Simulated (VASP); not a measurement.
# LiH2N (Fddd) in VASP: single point with PBE

Aim: the single point of LiH2N with PBE.

Program: VASP 6.6.1. These are calculated values, not measurements. Logs are shortened: lines on timing, memory, paths and dates and some standing lists are left out, and cuts for length are marked.

### 1 The undisturbed crystal

The structure is orthorhombic, space group Fddd (No. 70). Conventional cell: a = 6.852 Å, b = 6.909 Å, c = 10.727 Å, α = 90.00°, β = 90.00°, γ = 90.00°. Li (site symmetry 2) has 4 N at 2.08 to 2.23 Å and 2 H at 2.21 Å as nearest neighbours. Around H (site symmetry 1) lie 1 N at 1.03 Å. N (site symmetry 2) is surrounded by 2 H at 1.03 Å.

Measurements of this composition are mostly on another form, of space group No. 82.

### 2 Single point, PBE (ions relaxed at fixed cell)

Contents of INCAR:

```
SYSTEM = LiH2N
ALGO = Fast
EDIFF = 1E-6
ENCUT = 520
GGA = PE
ISIF = 2
ISMEAR = -1
LASPH = .True.
LCHARG = .False.
LREAL = Auto
LWAVE = .False.
NBANDS = 34
NELM = 100
PREC = Accurate
SIGMA = 0.02
```

Contents of KPOINTS:

```
k-points
0
Gamma
  6 6 6
  0 0 0
```

Contents of POSCAR:

```
LiH2N
1.0
    0.0000000000      3.4544300000      5.3633600000
    3.4259010000      0.0000000000      5.3633600000
    3.4259010000      3.4544300000      0.0000000000
Li H N
4 8 4
Direct
    0.6179311433      0.6179311433      0.3820688567
    0.3820688567      0.3820688567      0.6179311433
    0.6320688567      0.6320688567      0.8679311433
    0.8679311433      0.8679311433      0.6320688567
    0.6891216682      0.2259783105      0.9655104109
    0.2259783105      0.6891216682      0.1193896103
    0.1193896103      0.9655104109      0.2259783105
    0.9655104109      0.1193896103      0.6891216682
    0.5608783318      0.0240216895      0.2844895891
    0.0240216895      0.5608783318      0.1306103897
    0.1306103897      0.2844895891      0.0240216895
    0.2844895891      0.1306103897      0.5608783318
    0.7338300975      0.2661699025      0.7338300975
    0.2661699025      0.7338300975      0.2661699025
    0.5161699025      0.9838300975      0.5161699025
    0.9838300975      0.5161699025      0.9838300975
```

Potentials or basis: VASP PAW PBE potentials, release 64 (Li_sv, H, N).

Launch:

```
cat potpaw_PBE.64/Li_sv/POTCAR potpaw_PBE.64/H/POTCAR potpaw_PBE.64/N/POTCAR > POTCAR
mpirun -np 1 vasp_std > vasp.out
```

OUTCAR:

```text
SYSTEM = LiH2N
   EDIFF = 1E-6
   ENCUT = 520
   GGA = PE
   ISIF = 2
   ISMEAR = -1
   LASPH = .True.
   LREAL = Auto
   NELM = 100
   PREC = Accurate

 ion  position               nearest neighbor table
   1  0.618  0.618  0.382-  13 2.05  14 2.05   3 2.44   3 2.44   2 2.53
   2  0.382  0.382  0.618-  13 2.05  14 2.05   4 2.44   4 2.44   1 2.53
   3  0.632  0.632  0.868-  15 2.05  16 2.05   1 2.44   1 2.44   4 2.53
   4  0.868  0.868  0.632-  15 2.05  16 2.05   2 2.44   2 2.44   3 2.53
   5  0.689  0.226  0.966-  13 1.03
   6  0.226  0.689  0.119-  14 1.03
   7  0.119  0.966  0.226-  14 1.03
   8  0.966  0.119  0.689-  13 1.03
   9  0.561  0.024  0.284-  15 1.03
  10  0.024  0.561  0.131-  16 1.03
  11  0.131  0.284  0.024-  16 1.03
  12  0.284  0.131  0.561-  15 1.03
  13  0.734  0.266  0.734-   8 1.03   5 1.03   1 2.05   2 2.05
  14  0.266  0.734  0.266-   7 1.03   6 1.03   1 2.05   2 2.05
  15  0.516  0.984  0.516-  12 1.03   9 1.03   3 2.05   4 2.05
  16  0.984  0.516  0.984-  11 1.03  10 1.03   3 2.05   4 2.05

  LATTYP: Found a face centered orthorhombic cell.
 ALAT       =     6.8518020000
 B/A-ratio  =     1.0083274444
 C/A-ratio  =     1.5655326876

  Lattice vectors:

 A1 = (   0.0000000000,   3.4544300000,   5.3633600000)
 A2 = (   3.4259010000,   0.0000000000,   5.3633600000)
 A3 = (   3.4259010000,   3.4544300000,   0.0000000000)

Analysis of symmetry for initial positions (statically):
=====================================================================
 Subroutine PRICEL returns:
 Original cell was already a primitive cell.

 Routine SETGRP: Setting up the symmetry group for a
 face centered orthorhombic supercell.

 Subroutine GETGRP returns: Found  8 space group operations
 (whereof  4 operations were pure point group operations)
 out of a pool of  8 trial point group operations.

The static configuration has the point symmetry D_2 .
 The point group associated with its full space group is D_2h.

Analysis of symmetry for dynamics (positions and initial velocities):
=====================================================================
 Subroutine PRICEL returns:
 Original cell was already a primitive cell.

 Routine SETGRP: Setting up the symmetry group for a
 face centered orthorhombic supercell.

 Subroutine GETGRP returns: Found  8 space group operations
 (whereof  4 operations were pure point group operations)
 out of a pool of  8 trial point group operations.

[... 135 lines left out ...]
   ISIF   =      2    stress and relaxation
   ISYM   =      2    0-nonsym 1-usesym 2-fastsym
   POTIM  = 0.5000    time-step for ionic-motion
   TEBEG  =    0.0;   TEEND  =   0.0 temperature during run
   PSTRESS=    0.0 pullay stress
   NELECT =      40.0000    total number of electrons
   NUPDOWN=      -1.0000    fix difference up-down
   EMIN   =  10.00;   EMAX   =-10.00  energy-range for DOS
   EFERMI =   0.00;   METHOD = LEGACY
   ISMEAR =    -1;   SIGMA  =   0.02  broadening in eV -4-tet -1-fermi 0-gaus
   EFERMI_NEDOS =   21; number of points for ismear=-14 and -15
   IALGO  =     68    algorithm
   IMIX   =      4    mixing-type and parameters
     AMIX     =   0.40;   BMIX     =  1.00
     AMIX_MAG =   1.60;   BMIX_MAG =  1.00
  volume/ion in A,a.u.               =       7.93        53.54
  Fermi-wavevector in a.u.,A,eV,Ry     =   1.114009  2.105172 16.885055  1.241017
  Thomas-Fermi vector in A             =   2.250600
   LORBIT       =      0    0 simple, 1 ext, 2 COOP (PROOUT), +10 PAW based schemes
   GGA     = PE    functional components
   LHFCALC =     F    Hartree Fock is set to
   AEXX    =    0.0000 exact exchange contribution
   IVDW    =     0    specifies the selected vdW correction
   LEPSILON=     F    determine dielectric tensor
   LRPA    =     F    only Hartree local field effects (RPA)
 non-spin polarized calculation
 RMM-DIIS sequential band-by-band and
  energy-cutoff  :      520.00
  volume of cell :      126.95
 maximum number of plane-waves:      3440
   NGX = 23   NGY = 23   NGZ = 19

 number of electron      40.0000004 magnetization

 Free energy of the ion-electron system (eV)
  ---------------------------------------------------
  ext. energy  EPLUGINS =         0.00000000
  ---------------------------------------------------
  free energy    TOTEN  =       -76.21658894 eV

  energy without entropy =      -76.21658894  energy(sigma->0) =      -76.21658894

 E-fermi :   0.2809     XC(G=0):  -8.4360

 val. band max:       -0.1935332890   @ k =   0.5000   0.0000   0.5000
 cond. band min:       3.1674355448   @ k =   0.0000   0.0000   0.0000
 fundamental gap:      3.3609688338
 Fermi energy:         0.2809116116

 k-point     1 :       0.0000    0.0000    0.0000
  band No.  band energies     occupation
      1     -43.4388      2.00000
      2     -43.4121      2.00000
      3     -43.3709      2.00000
      4     -43.3491      2.00000
      5     -15.1957      2.00000
      6     -14.6315      2.00000
[... 829 lines left out ...]
     31      10.9451      0.00000
     32      11.0488      0.00000

 [... further k-points ...]

 [bands above 32 left out]

------------------------ aborting loop because EDIFF is reached ----------------------------------------

  FORCE on cell =-STRESS in cart. coord.  units (eV):
  Direction    XX          YY          ZZ          XY          YZ          ZX
  --------------------------------------------------------------------------------------
  -------------------------------------------------------------------------------------
  Total       -0.0347046      1.5579710     -0.6243604      0.0000000      0.0000000      0.0000000
  in kB       -0.4380055     19.6630913     -7.8800288      0.0000000      0.0000000      0.0000000
  external PRESSURE =       3.7816857 kB  Pullay stress =       0.0000000 kB

 VOLUME and BASIS-vectors are now :
 -----------------------------------------------------------------------------
  energy-cutoff  :      520.00
  volume of cell :      126.95
      direct lattice vectors                 reciprocal lattice vectors
     0.000000000  3.454430000  5.363360000    -0.145947008  0.144741680  0.093225142
     3.425901000  0.000000000  5.363360000     0.145947008 -0.144741680  0.093225142
     3.425901000  3.454430000  0.000000000     0.145947008  0.144741680 -0.093225142

 POSITION                                       TOTAL-FORCE (eV/Angst)
 -----------------------------------------------------------------------------------
      3.42590      3.45443      6.62837         0.000000     -0.000000     -0.000590
      3.42590      3.45443      4.09835         0.000000     -0.000000      0.000590
      5.13885      5.18164      6.78003         0.000000      0.000000      0.000590
      5.13885      5.18164      9.31005         0.000000      0.000000     -0.000590
      4.08192      5.71581      4.90801         0.016772     -0.000703     -0.010586
      2.76988      1.19305      4.90801        -0.016772      0.000703     -0.010586
[... 8 lines left out ...]
      5.13885      3.56615      8.04504         0.000000     -0.010250     -0.000000
      5.13885      6.79714      8.04504         0.000000      0.010250     -0.000000
 -----------------------------------------------------------------------------------
    total drift:                                0.000000     -0.000000      0.000000

  FREE ENERGIE OF THE ION-ELECTRON SYSTEM (eV)
  ---------------------------------------------------
  free  energy   TOTEN  =       -76.2165889423 eV

  energy  without entropy=      -76.2165889423  energy(sigma->0) =      -76.21658894
```

OSZICAR:

```text
N       E                     dE             d eps       ncg     rms          rms(c)
DAV:   1     0.237588298464E+03    0.23759E+03   -0.18043E+04  3128   0.119E+03
DAV:   2    -0.534344510756E+02   -0.29102E+03   -0.27558E+03  3772   0.300E+02
DAV:   3    -0.849789582333E+02   -0.31545E+02   -0.31338E+02  4656   0.856E+01
[... 16 lines left out ...]
RMM:  20    -0.762165830624E+02   -0.67433E-05   -0.66997E-05  5417   0.305E-02    0.503E-03
RMM:  21    -0.762165859327E+02   -0.28703E-05   -0.36349E-05  5126   0.225E-02    0.256E-03
RMM:  22    -0.762165870802E+02   -0.11475E-05   -0.18181E-05  4725   0.174E-02    0.397E-03
RMM:  23    -0.762165883066E+02   -0.12264E-05   -0.11164E-05  4600   0.143E-02    0.405E-03
RMM:  24    -0.762165889423E+02   -0.63569E-06   -0.51906E-06  4165   0.116E-02
   1 F= -.76216589E+02 E0= -.76216589E+02  d E =-.326143E-11
```

stdout:

```text
POSCAR found type information on POSCAR LiH N
 POSCAR found :  3 types and      16 ions
 scaLAPACK will be used
 LDA part: xc-table for (Slater+PW92), standard interpolation
 POSCAR, INCAR and KPOINTS ok, starting setup
 FFT: planning ... GRIDC
 FFT: planning ... GRID_SOFT
 FFT: planning ... GRID
 WAVECAR not read
 entering main loop
WARNING in EDDRMM: call to ZHEGV failed, returncode =   6  3      5
```

Run time: 13 min. Hardware: 1 thread of Intel Xeon Platinum 8375C at 2.90GHz (Ice Lake), shared host; peak memory 0.34 GiB.

What came out:

```yaml
Free_energy: -76.2166 eV
Largest_force: 0.020 eV/Å
Band_gap_on_the_k_mesh: 3.36 eV, indirect (least direct gap 3.38 eV)
```

Forces on the atoms (eV/Å):
```
Li   0.000  0.000 -0.001
Li   0.000  0.000  0.001
Li   0.000  0.000  0.001
Li   0.000  0.000 -0.001
H    0.017 -0.001 -0.011
H   -0.017  0.001 -0.011
H    0.017  0.001  0.011
H   -0.017 -0.001  0.011
H   -0.017  0.001  0.011
H    0.017 -0.001  0.011
H   -0.017 -0.001 -0.011
H    0.017  0.001 -0.011
N    0.000  0.010  0.000
N    0.000 -0.010  0.000
N    0.000 -0.010  0.000
N    0.000  0.010  0.000
```

Levels at points of the mesh, in eV from the valence-band top:
```csv
k point,band 16,band 17,band 18,band 19,band 20,band 21,band 22,band 23,band 24,band 25
"(0.00, 0.00, 0.00)",-1.48,-1.31,-0.83,-0.27,-0.02,3.36,5.29,5.69,6.25,8.48
"(0.50, 0.00, 0.00)",-2.19,-1.08,-0.65,-0.59,-0.06,4.89,6.07,7.05,7.11,7.36
"(0.50, 0.50, 0.00)",-1.94,-0.86,-0.86,-0.37,-0.37,4.76,4.76,4.88,4.88,8.57
"(0.50, 0.00, 0.50)",-1.67,-1.12,-1.12,0.00,0.00,5.54,5.54,7.97,7.97,8.60
"(0.00, 0.50, 0.50)",-1.68,-0.73,-0.73,-0.29,-0.29,6.27,6.27,6.62,6.62,8.51
```

Caveat: the cutoff is under 1.25 times the usual one of these potentials, so pressure, stress and relaxed cells hold a basis-set (Pulay) error. A k mesh can miss the band edges.
